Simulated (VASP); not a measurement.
La3InN under changes of volume

One of the cells (27.501 Å³/atom); the others are scaled copies at fixed shape and fractional positions:

```
CELL_PARAMETERS angstrom
5.16146 0.00000 0.00000
0.00000 5.16146 0.00000
0.00000 0.00000 5.16146
ATOMIC_POSITIONS crystal
La 0.50000 0.00000 0.50000
La 0.00000 0.50000 0.50000
La 0.50000 0.50000 0.00000
In 0.00000 0.00000 0.00000
N 0.50000 0.50000 0.50000
```

```yaml
Program: VASP 6.6.1
Functional: PBE
Potentials_or_basis: VASP PAW PBE potentials, release 64 (La, In_d, N)
Cutoff: 520 eV
k_mesh: 5 × 5 × 5
Occupations: fermi-dirac, width 0.05 eV
Spin: no spin polarisation
```

```tsv
volume (Å³/atom)	energy over the lowest point (meV/atom)	pressure (GPa)
25.344	28.59	5.2
25.883	13.74	3.5
26.422	4.35	2.0
27.501	0.00	-0.7
28.040	?	?
28.579	12.30	-3.0
```

Problem. What does the run at 28.040 Å³/atom give?

Solution. Energy over the lowest point 4.26 meV/atom; pressure -1.9 GPa.

Worked out: A Birch-Murnaghan fit of order 3 (a polynomial in V^(-2/3)) to the other rows has its minimum at 27.22 Å³/atom with B0 = V·E''(V) = 65 GPa and B' = 3.5. It gives 4.25 meV/atom at 28.040 Å³/atom, against the run's 4.26, and -dE/dV = -1.8 GPa, against -1.9.

Energies are extrapolated to zero smearing.

Timing: 6 timed runs behind this (PBE equation of state; inputs of 5 atoms) took 45 to 53 s of wall time each (median 50 s), on one MPI rank of AMD EPYC 9R45 (Zen 5). Launch command: `mpirun -np 1 vasp_std > vasp.out`. The hosts were shared with other jobs, which can slow a run.
